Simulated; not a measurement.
AlB₃H₁₂ — field gradients at the nuclei

The cell is a computed structure from the Materials Project (it need not be an observed phase), atoms as given.

```cif
data_AlB3H12
_symmetry_space_group_name_H-M 'Pna2_1'
_symmetry_Int_Tables_number 33
_cell_length_a 17.9970
_cell_length_b 6.0941
_cell_length_c 6.3358
_cell_angle_alpha 90.000
_cell_angle_beta 90.000
_cell_angle_gamma 90.000
loop_
_atom_site_label
_atom_site_type_symbol
_atom_site_symmetry_multiplicity
_atom_site_Wyckoff_symbol
_atom_site_fract_x
_atom_site_fract_y
_atom_site_fract_z
Al Al 4 a 0.1328 0.6484 0.2142
B5 B 4 a 0.5915 0.9833 0.5038
B6 B 4 a 0.7185 0.0134 0.0404
B11 B 4 a 0.9107 0.0614 0.5736
H17 H 4 a 0.8674 0.3153 0.9901
H18 H 4 a 0.6042 0.5479 0.8903
H19 H 4 a 0.9170 0.5713 0.8247
H20 H 4 a 0.3493 0.9887 0.4888
H21 H 4 a 0.7338 0.2020 0.0667
H23 H 4 a 0.2280 0.5792 0.2172
H26 H 4 a 0.9462 0.9223 0.6593
H28 H 4 a 0.1251 0.3861 0.6068
H29 H 4 a 0.9681 0.4195 0.0590
H31 H 4 a 0.7493 0.4056 0.4123
H42 H 4 a 0.4473 0.2632 0.6000
H57 H 4 a 0.6501 0.5712 0.1744
```

One atom of each set is listed.

Method: Kohn–Sham DFT, PBE, plane waves and PAW, scalar-relativistic, 420 eV cutoff, Γ-centred 2×5×5 k-points, Fermi–Dirac smearing 0.02 eV.

C_Q = eQV_zz/h, which is 24.18 MHz for Q = 1 b and V_zz = 10²¹ V/m²; η = (V_xx − V_yy)/V_zz.

27Al: I = 5/2, Q = 146.6 mb; B-11: I = 3/2, Q = 40.59 mb; H-2: I = 1, Q = 2.858 mb. Q values from Pyykkö, Mol. Phys. 116, 1328 (2018).

```tsv
site	atoms	first shell	V_zz (10²¹ V/m²)	η	C_Q (MHz)
Al	4	6 H at 1.75–1.76 Å	3.09	0.13	11.0
B5	4	4 H at 1.19–1.27 Å, 1 Al at 2.14 Å	-1.78	0.49	-1.75
B6	4	4 H at 1.19–1.27 Å, 1 Al at 2.14 Å	-1.77	0.47	-1.74
B11	4	4 H at 1.19–1.27 Å, 1 Al at 2.13 Å	-1.84	0.49	-1.80
H17	4	1 B at 1.27 Å; also 1 Al at 1.76 Å	1.31	0.68	0.090
H18	4	1 B at 1.19 Å	1.99	0.01	0.138
H19	4	1 B at 1.26 Å; also 1 Al at 1.76 Å	1.32	0.68	0.091
H20	4	1 B at 1.26 Å; also 1 Al at 1.76 Å	1.33	0.67	0.092
H21	4	1 B at 1.19 Å	2.01	0.01	0.139
H23	4	1 B at 1.27 Å; also 1 Al at 1.76 Å	1.31	0.67	0.090
H26	4	1 B at 1.19 Å	2.03	0.01	0.140
H28	4	1 B at 1.19 Å	2.00	0.01	0.138
H29	4	1 B at 1.19 Å	2.01	0.01	0.139
H31	4	1 B at 1.19 Å	2.00	0.01	0.138
H42	4	1 B at 1.27 Å; also 1 Al at 1.76 Å	1.30	0.69	0.090
H57	4	1 B at 1.27 Å; also 1 Al at 1.75 Å	1.29	0.70	0.089
```

At H17, H18, H19, H20, H21 and H23 and others V_zz points along its bond to B (within 8°) in each case.

The lattice is static: at room temperature BH₄ may turn and average the couplings of its hydrogen.

The run took 5.1 min of wall time (5.1 min of CPU time) and 1.5 GiB at its peak, on 1 thread of Arm Neoverse V1 (aarch64; 8 cores open to the job, memory cap 2.5 GiB, no GPU), a shared host with a load of 0.5 a core.
